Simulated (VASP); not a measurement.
Wanted: the native input for a VASP 6.6.1 run.

- Task: band structure
- Functional: TB-mBJ
- Potentials or basis: VASP PAW PBE potentials, release 64 (Sm_3, Ag_pv), 4f in core
- Cutoff: 600 eV
- k mesh: 7 × 7 × 7
- Occupations: methfessel-paxton, width 0.2 eV
- Spin: collinear spin, random start
- Starting moments: [-3.17, 0.0] μB
- Further INCAR settings: ALGO = Normal; EDIFF = 1e-06; NBANDS = 25

SmAg:

```
Sm Ag
1.0
     3.67300    0.00000    0.00000
     0.00000    3.67300    0.00000
     0.00000    0.00000    3.67300
Sm Ag
1 1
Direct
  0.47983 0.53611 0.50472
  0.03254 0.03484 0.98975
```

The cell isn't the ideal one: atoms moved at random, drawn with an rms of 0.15 Å.

The input as run:

POSCAR

```
SmAg
1.0
    3.6730000000      0.0000000000      0.0000000000
    0.0000000000      3.6730000000      0.0000000000
    0.0000000000      0.0000000000      3.6730000000
Sm Ag
1 1
Direct
    0.4798340000      0.5361090000      0.5047210000
    0.0325410000      0.0348360000     -0.0102460000
```

INCAR.step1

```
ALGO = Normal
EDIFF = 1E-5
ENCUT = 600
GGA = PE
ISIF = 2
ISMEAR = 1
ISPIN = 2
LASPH = True
LCHARG = False
LMAXMIX = 6
LORBIT = 11
LREAL = False
LWAVE = True
MAGMOM = -3.17 0
NBANDS = 25
NELM = 150
PREC = Accurate
SIGMA = 0.2
```

INCAR.step2

```
ALGO = Normal
EDIFF = 1E-6
ENCUT = 600
ISIF = 2
ISMEAR = 1
ISPIN = 2
ISTART = 1
LASPH = True
LCHARG = False
LMAXMIX = 6
LORBIT = 11
LREAL = False
LWAVE = False
MAGMOM = -3.17 0
METAGGA = MBJ
NBANDS = 25
NELM = 150
PREC = Accurate
SIGMA = 0.2
```

KPOINTS

```
k-points
0
Gamma
  7 7 7
```

KPOINTS_OPT

```
path GXMGRX,MR
15
line-mode
reciprocal
 0.0000000000  0.0000000000  0.0000000000  G
 0.0000000000  0.5000000000  0.0000000000  X

 0.0000000000  0.5000000000  0.0000000000  X
 0.5000000000  0.5000000000  0.0000000000  M

 0.5000000000  0.5000000000  0.0000000000  M
 0.0000000000  0.0000000000  0.0000000000  G

 0.0000000000  0.0000000000  0.0000000000  G
 0.5000000000  0.5000000000  0.5000000000  R

 0.5000000000  0.5000000000  0.5000000000  R
 0.0000000000  0.5000000000  0.0000000000  X

 0.5000000000  0.5000000000  0.0000000000  M
 0.5000000000  0.5000000000  0.5000000000  R
```

Potentials or basis: VASP PAW PBE potentials, release 64 (Sm_3, Ag_pv), 4f in core.

Command:

```bash
$ cat potpaw_PBE.64/Sm_3/POTCAR potpaw_PBE.64/Ag_pv/POTCAR > POTCAR
$ cp INCAR.step1 INCAR
$ mpirun -np 1 vasp_std > vasp.out
$ cp INCAR.step2 INCAR
$ mpirun -np 1 vasp_std > vasp.out
```

Results of the run:

```
Band gap along the path                               : none (metal or under the smearing width)
Net moment                                            : 0.00 μB per cell
Valence electrons inside the program's atomic spheres : Sm 9.02; Ag 15.15
```

Caveat: the magnetic or orbital state may not be the lowest; spin-orbit coupling is left out, which moves the levels of the heavy elements; the 4f electrons are frozen in the core as for a trivalent ion, so they carry no moment and show no levels.

Run time: 20 min on 1 thread of AMD EPYC 7R43 64-Core Processor (Zen 3), on a shared host, peak memory 0.7 GiB.
